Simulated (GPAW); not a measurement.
Al:

```
Al
1.0
     2.83922    0.00000    0.00000
     1.44186    2.44655    0.00000
     1.33756    0.86711    2.38525
Al
1
Direct
  0.00000 0.00000 0.00000
```

The cell isn't the ideal one: cell sheared at random, sigma 0.03, atoms nudged by 0.01 Å.

| Property | Result |
| --- | --- |
| Program | GPAW 26.7.0 |
| Task | relaxation of cell and atoms |
| Functional | PBEsol |
| Dispersion | D4 |
| Potentials or basis | PAW data sets generated in the run's folder for this functional |
| Cutoff | 600 eV |
| Basis | pw |
| k mesh | 11 × 11 × 11 |
| Occupations | fermi-dirac, width 0.05 eV |
| Spin | no spin polarisation |

At the start: pressure -3.3 GPa; volume 16.57 Å³/atom.

Problem. How do energy, volume and symmetry change on relaxing?

Solution. Over 5 steps the energy falls by 12.3 meV/atom and the volume is 15.90 Å³/atom (-4.1 %); space group I4/mmm (No. 139, to 0.05 Å).

The path:
| step | energy change (eV) | largest force (eV/Å) | pressure (GPa) | volume (Å³) |
| --- | --- | --- | --- | --- |
| 1 | 0.0000 | 0.0000 | -3.29 | 16.57 |
| 2 | -0.0054 | 0.0000 | -2.24 | 16.33 |
| 3 | -0.0113 | 0.0000 | 0.83 | 15.73 |
| 4 | -0.0117 | 0.0000 | 0.41 | 15.80 |
| 5 | -0.0123 | 0.0000 | -0.14 | 15.90 |

Final structure:
```cif
data_structure
_symmetry_space_group_name_H-M 'P 1'
_symmetry_Int_Tables_number 1
_cell_length_a 2.8145
_cell_length_b 2.8214
_cell_length_c 2.8162
_cell_angle_alpha 59.867
_cell_angle_beta 61.008
_cell_angle_gamma 59.854
_cell_volume 15.90
loop_
_atom_site_label
_atom_site_type_symbol
_atom_site_fract_x
_atom_site_fract_y
_atom_site_fract_z
_atom_site_occupancy
Al1 Al 0.00000 0.00000 0.00000 1
```

Caveat: the real-space grid changes only in steps as the cell moves; pairwise dispersion overbinds metals, which lowers pressure and volume.

Timing: the PBEsol+D4 cell relaxation behind this needed 3.6 min on one thread of Arm Neoverse V1. The host was shared with other jobs, which can slow a run.
